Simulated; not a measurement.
YGe2Ru2:

```
Ru Y Ge
1.0
    -2.11250    2.11250    4.91850
     2.11250   -2.11250    4.91850
     2.11250    2.11250   -4.91850
Ru Y Ge
2 1 2
Direct
  0.25000 0.75000 0.50000
  0.75000 0.25000 0.50000
  0.00000 0.00000 0.00000
  0.62900 0.62900 0.00000
  0.37100 0.37100 0.00000
```

```yaml
Program: an electronic-structure code
Task: single point
Functional: PBE
Potentials_or_basis: built-in PAW
Cutoff: "420 eV (not typed: the program's choice for these potentials)"
k_mesh: 9 × 9 × 9
Occupations: fermi-dirac, width 0.05 eV
Spin: no spin polarisation
```

On this cell: pressure 3.3 GPa; largest force 0.014 eV/Å; band gap on the k mesh none (metal or under the smearing width).

The same run follows on a disturbed copy (atoms moved at random, drawn with an rms of 0.05 Å):

```
CELL_PARAMETERS angstrom
-2.11250 2.11250 4.91850
2.11250 -2.11250 4.91850
2.11250 2.11250 -4.91850
ATOMIC_POSITIONS crystal
Ru 0.24498 0.74005 0.48592
Ru 0.75455 0.24567 0.49680
Y 0.00652 0.99192 0.99770
Ge 0.62380 0.64399 0.00834
Ge 0.36355 0.38311 0.99862
```

What changes?

The energy (extrapolated to zero smearing) moves by +23.0 meV/atom; pressure 3.5 GPa; largest force 1.195 eV/Å; band gap on the k mesh none (metal or under the smearing width).

Forces in eV/Å, atoms in the order of the input:
```
Ru   0.868  0.072  0.114
Ru   0.876 -0.717  0.068
Y    0.284 -0.233  0.023
Ge  -1.102  0.150 -0.005
Ge  -0.927  0.727 -0.199
```

Stress tensor (GPa, compression positive):
```
3.36 0.04 0.23
0.04 3.52 1.10
0.23 1.10 3.70
```

Cost: of two timed runs behind this (PBE single point; inputs of 5 atoms), the shorter took 5.1 s of wall time and the longer 54 s, on 2 threads of Intel Xeon Platinum 8488C (Sapphire Rapids). Launch command: `dft run input.yaml --threads 2 --pin off --max-ram 5120MiB --backend cpu --events-out ev --progress --plain --runs-dir out`. The hosts were shared, and the program was a development build.
